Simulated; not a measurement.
Runs of the program on MgS. It takes space group P6_3mc (No. 186, hexagonal). Conventional cell: a = 4.035 Å, b = 4.035 Å, c = 6.432 Å, α = 90.00°, β = 90.00°, γ = 120.00°. S (site symmetry 3m) is surrounded by 4 Mg at 2.45 to 2.47 Å. Mg (site symmetry 3m) is surrounded by 4 S at 2.45 to 2.47 Å. The cell comes from a database or a generator and needn't be the stable form of this composition.

```tsv
task	level	cutoff (eV)	gap on the mesh (eV)	pressure (GPa)	V0 of scaled cells (Å³/atom)	B0 (GPa)	largest force (eV/Å)
equation of state	r2SCAN	-	-	-	22.67	60	-
equation of state	PBEsol	-	-	-	22.54	(c)	-
band structure	LDA	192	3.15	-2.1	-	-	0.05
equation of state	LDA	-	-	-	21.87	62	-
band structure	r2SCAN	191	(b)	(a)	-	-	0.05
band structure	PBEsol	192	3.27	-0.3	-	-	0.04
```

Alike in all rows: potentials or basis all-electron LAPW, scalar-relativistic; no spin polarisation; cell as given; k mesh 8 × 8 × 4; smearing fermi-dirac 0.05 eV; basis error allowed 0.002 eV/atom.

Task: Estimate the missing entries.

Result: (a) 0.0; (b) 4.12; (c) 58.

Caveats: the cell was scaled at fixed shape and fractional positions, which overstates the stiffness of a crystal with free parameters, most of all of layers and chains (some runs).

Wall-clock times with 4 atoms in the input: LDA band structure, 13 s; PBEsol band structure, 14 s; r2SCAN band structure, 16 s; LDA equation of state, 52 s; r2SCAN equation of state, 62 s; PBEsol equation of state, 69 s. They ran on 2 threads of Arm Neoverse V1 or Arm Neoverse V2. This isn't a like-for-like benchmark. The hosts were shared with other jobs. The program was a development build.
